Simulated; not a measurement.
NMR crystallography of K3VS4: given against relaxed positions

Start: a COD entry, atoms as given.

Space group Pnma (No. 62); a = 9.1430, b = 10.5900, c = 9.1070 Å.

```csv
site,Wyckoff,site symmetry,x,y,z
K1,8d,1,0.0500,0.9580,0.2070
K9,4c,.m.,0.1430,0.2500,0.4120
V,4c,.m.,0.2150,0.2500,0.9850
S17,4c,.m.,0.0000,0.2500,0.0760
S21,4c,.m.,0.2030,0.2500,0.7530
S25,8d,1,0.3310,0.0940,0.0510
```

One atom of each set is listed.

Level of theory: DFT, PBE, plane waves and PAW, scalar-relativistic, 420 eV cutoff, Γ-centred 3×3×3 k-points, Fermi–Dirac smearing 0.02 eV.

The largest force at the start is 2.2 eV/Å. Relaxing the ions at fixed cell moves them by 0.128 Å at most (atom 28, S) and 0.071 Å rms.

| site | moved (Å) | first shell before | first shell after | V_zz before (10²¹ V/m²) | η before |
| --- | --- | --- | --- | --- | --- |
| K1 | 0.041 | 7 S at 3.18–3.42 Å; also 1 K at 3.71 Å | 7 S at 3.17–3.42 Å; also 1 K at 3.73 Å | 1.31 | 0.28 |
| K9 | 0.031 | 5 S at 3.15–3.33 Å; also 2 K at 3.71 Å | 5 S at 3.11–3.35 Å; also 2 K at 3.73 Å, 2 S at 3.75 Å | 2.00 | 0.46 |
| V | 0.019 | 4 S at 2.05–2.13 Å | 4 S at 2.15–2.17 Å | 0.95 | 0.50 |
| S17 | 0.028 | 1 V at 2.13 Å | 1 V at 2.17 Å | 0.55 | 0.16 |
| S21 | 0.048 | 1 V at 2.12 Å | 1 V at 2.16 Å | 1.03 | 0.89 |
| S25 | 0.128 | 1 V at 2.05 Å | 1 V at 2.15 Å | -1.11 | 0.69 |

Q: What are V_zz and η after the relaxation?

A: 

```
site  V_zz after  η after  change of V_zz
  K1        1.20     0.73           -0.11
  K9        1.75     0.56           -0.25
   V       -0.65     0.76               –
 S17        0.81     0.51           +0.26
 S21        1.57     0.48           +0.54
 S25        0.78     0.16           +1.89
```

The largest change of V_zz along a kept axis is on S25, from -1.11 to 0.78. In per cent, |V_zz| changes by -12 to -8 on K, +47 to +52 on S (all sites that start above 0.5, bar those whose gradient vanishes or changes sign or whose main axis turns by over 40°). Where |V_zz| stays above 0.1 and the axes keep their order, η moves most on K1, from 0.28 to 0.73. On S25 V_xx and V_yy change places (or their axes turn by over 50°), so the two values of η hide a larger change. V_zz changes sign on S25 (axis turned by 25°). On V the largest principal value lies along another axis in the second run, so the two V_zz can't be compared directly.

Before: At this cell the principal stresses reach 5 GPa in size with PBE, which can matter for small gradients.

Of two timed runs behind this (inputs of 32 atoms), the shorter needed 38 s of wall time and the longer 1.7 min, on 4 threads of Intel Xeon Platinum 8259CL (Skylake/Cascade Lake). Launch command: `dft run input.yaml --threads 4 --pin off --max-ram 8192MiB --backend cpu --events-out ev --progress --plain --runs-dir out`. The hosts were shared, so the times are rough. The program was a development build.
